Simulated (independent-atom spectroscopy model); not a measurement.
**Rb₂SiAs₂: microprobe k-ratios**

Material: Rb₂SiAs₂, density 3.561 g/cm³ (from a DFT-relaxed cell). Simulated microprobe data: single-scattering Monte Carlo (8000 tracks, Dirac elastic cross sections, Joy-Luo stopping), k-ratios against notional pure-element standards, absorption on the way out, no fluorescence or Coster-Kronig feeding. H to Be give no line.

Beam 20 keV at normal incidence, take-off angle 40°.

```
 line  mass share (%)  k-ratio  k / mass fraction  escaping fraction  mean depth (nm)
Rb Lα            49.0    0.295               0.60               0.42              820
Si Kα             8.1   0.0494               0.61               0.44              820
As Lα            42.9    0.392               0.91               0.56              830
```

Run: 0.93 s of CPU time on 1 thread of Intel(R) Xeon(R) Processor @ 2.60GHz (shared host), peak memory 0.87 GiB. The time includes the standards where they had not yet been cached.
